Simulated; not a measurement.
MnSe (F-43m); start Mn1↑ Mn2↓.

```
Mn Se
1.0
     0.00000   -2.91000    2.91000
     0.00000    2.91000    2.91000
    -5.82000    0.00000    0.00000
Mn Se
2 2
Cartesian
  0.0000 0.0000 0.0000
  -2.9100 0.0000 2.9100
  -4.3650 1.4550 1.4550
  -1.4550 -1.4550 1.4550
```

The source of the geometry is a structure as deposited in COD, repeated to hold the magnetic orders; atoms and cell stay fixed.

Functional, mesh and filling: PBE, 9×9×6 k mesh, Fermi–Dirac smearing of 0.03 eV. LAPW is all-electron LAPW. Site moments are integrated in spheres about the atoms. Start moments (μB): Mn1 4, Mn2 -4.

The self-consistent cycle went as follows.

| iteration | Harris–Foulkes energy less the last (meV) | density residual (eV) | M (μB) | ∫|m| (μB) |
| --- | --- | --- | --- | --- |
| 1 | -166.091 | 8.2e-01 | 0.0000 | 8.6541 |
| 2 | -117.977 | 6.8e-01 | 0.0000 | 9.0003 |
| 3 | -64.114 | 4.0e-01 | 0.0000 | 9.0294 |
| 4 | 13.464 | 2.2e-02 | 0.0000 | 8.9901 |
| 5 | -1.922 | 2.0e-02 | 0.0000 | 9.0304 |
| 6 | 2.103 | 1.2e-03 | 0.0000 | 9.0133 |
| 7 | 0.844 | 8.0e-04 | 0.0000 | 9.0080 |
| 8 | 0.669 | 3.4e-04 | 0.0000 | 9.0097 |
| 9 | 0.271 | 2.3e-04 | 0.0000 | 9.0075 |
| 10 | 0.052 | 2.3e-05 | 0.0000 | 9.0081 |
| 11 | 0.007 | 5.6e-06 | 0.0000 | 9.0082 |
| 12 | 0.000 | 2.7e-07 | 0.0000 | 9.0083 |
| 13 | 0.000 | 1.9e-08 | 0.0000 | 9.0084 |

Site moments (μB): Mn1 4.17, Mn2 -4.17, Se3 0.00, Se4 0.00. Cell moment 0.00 μB.

The runs typed with the search for lower states off end where their start leads. None of this fixes the real material's magnetic order: only patterns that fit the cell were computed, at zero temperature, with a functional that can overstate moments.

Time and hardware: the run behind this (4 atoms in its input) took 91 s on 2 threads of AMD EPYC 7B13 (Zen 3), with a peak memory of 1.1 GiB. Launch command: `dft run input.yaml --threads 2 --pin off --max-ram 6144MiB --backend cpu --events-out ev --progress --plain --runs-dir out`. The host was shared, and the program was a development build.
